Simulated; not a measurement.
YbB6:

```xyz
7
Lattice="4.1444 0.0000 0.0000 0.0000 4.1444 0.0000 0.0000 0.0000 4.1444" Properties=species:S:1:pos:R:3 pbc="T T T"
Yb    0.0000    0.0000    0.0000
B     2.0722    2.0722    3.2865
B     2.0722    2.0722    0.8579
B     2.0722    3.2865    2.0722
B     3.2865    2.0722    2.0722
B     2.0722    0.8579    2.0722
B     0.8579    2.0722    2.0722
```

Base run:

| Property | Result |
| --- | --- |
| Program | unnamed code |
| Functional | PBEsol |
| Potentials or basis | all-electron LAPW, scalar-relativistic |
| Cutoff | 286 eV (chosen from the basis error) |
| Basis error allowed | 0.002 eV/atom |
| k mesh | 7 × 7 × 7 |
| Occupations | fermi-dirac, width 0.05 eV |
| Spin | collinear spin, ferromagnetic start |
| Starting moments | [1.0, 0.0, 0.0, 0.0, 0.0, 0.0, 0.0] μB |

Its results: pressure -2.9 GPa; net moment 0.00 μB per cell; largest force 1.616 eV/Å.

Task: The run is repeated on the same cell with these changes: functional from PBEsol to LDA. What comes out?

Result: Pressure -7.4 GPa; net moment 0.00 μB per cell; largest force 1.398 eV/Å.

LDA binds more tightly than PBEsol, so the same cell stands under less pressure.

Caveats: an open f shell can end in a state above the lowest; forces of over 1 eV/Å show positions far from the minimum, so gaps and moduli don't describe the material at rest; the starting moments weren't kept.

Wall times with 7 atoms in the input: LDA band structure, 44 s; PBEsol band structure, 52 s. They ran on 4 threads of Intel Xeon at 2.5 GHz (Skylake/Cascade Lake). Launch command: `dft run input.yaml --threads 4 --pin off --max-ram 14336MiB --backend cpu --events-out ev --progress --plain --runs-dir out`. The times give a sense of scale, and aren't a controlled comparison. The hosts were shared, so the times are rough. The program was a development build.
